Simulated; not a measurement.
ZrSe2: relaxation of cell and atoms with RPBE+D3(BJ)

The system is ZrSe2.

```xyz
3
Lattice="3.7980 0.0000 0.0000 -1.8990 3.2892 0.0000 0.0000 0.0000 6.1920" Properties=species:S:1:pos:R:3 pbc="T T T"
Zr    0.0000    0.0000    0.0000
Se    1.8990    1.0964    4.6440
Se    0.0000    2.1928    1.5480
```

```yaml
Program: an electronic-structure code
Task: relaxation of cell and atoms
Functional: RPBE
Dispersion: D3(BJ)
Potentials_or_basis: built-in PAW
Cutoff: "420 eV (not typed: the program's choice for these potentials)"
k_mesh: 8 × 8 × 5
Occupations: fermi-dirac, width 0.05 eV
Spin: no spin polarisation
```

* Relaxed volume: 18.20 Å³/atom
* Relaxed cell: a = 3.339 Å, b = 3.339 Å, c = 5.655 Å, α = 90.00°, β = 90.00°, γ = 120.00°
* Space group after relaxing (to 0.05 Å): P-3m1 (No. 164)
* Energy gained by relaxing: 328.6 meV/atom
* Ionic steps: 8
* Pressure after relaxing: 0.0 GPa
* Band gap on the k mesh: none (metal or under the smearing width)

The path:
| step | energy change (eV) | largest force (eV/Å) | volume (Å³) |
| --- | --- | --- | --- |
| 1 | 0.0000 | 0.2539 | 77.35 |
| 2 | -0.4152 | 0.9784 | 68.60 |
| 3 | -0.8218 | 0.1776 | 61.20 |
| 4 | -0.9863 | 0.0061 | 54.75 |
| 5 | -0.9873 | 0.0160 | 54.72 |
| 6 | -0.9874 | 0.0102 | 54.56 |
| 7 | -0.9874 | 0.0008 | 54.61 |
| 8 | -0.9859 | 0.0016 | 54.61 |

Final structure:
```cif
data_structure
_symmetry_space_group_name_H-M 'P 1'
_symmetry_Int_Tables_number 1
_cell_length_a 3.3392
_cell_length_b 3.3392
_cell_length_c 5.6551
_cell_angle_alpha 90.000
_cell_angle_beta 90.000
_cell_angle_gamma 120.000
_cell_volume 54.61
loop_
_atom_site_label
_atom_site_type_symbol
_atom_site_fract_x
_atom_site_fract_y
_atom_site_fract_z
_atom_site_occupancy
Zr1 Zr 0.00000 0.00000 0.00000 1
Se1 Se 0.66667 0.33333 0.69491 1
Se2 Se 0.33333 0.66667 0.30509 1
```

Levels at points of the mesh, in eV from the Fermi level:
| k point | band 19 | band 20 | band 21 | band 22 | band 23 | band 24 | band 25 | band 26 |
| --- | --- | --- | --- | --- | --- | --- | --- | --- |
| (0.00, 0.00, 0.00) | -2.08 | 0.36 | 0.92 | 0.95 | 0.95 | 1.70 | 1.70 | 3.93 |
| (0.00, -0.50, 0.00) | -3.38 | -2.45 | -2.07 | -1.73 | -0.14 | 4.16 | 4.37 | 5.95 |

Wall time 23 s on 2 threads of Arm Neoverse V1 (shared host), peak memory 0.42 GiB.

Caveat: the volume moved by over 15 %; the plane-wave basis is chosen anew once the cell has moved, so the energies of steps on either side of that aren't comparable; the volume moved by -29 % from the deposited cell, more than functionals usually miss; the PAW data sets come from PBE, with cores solved anew for the run's functional, which leaves a small shift of forces and pressure.
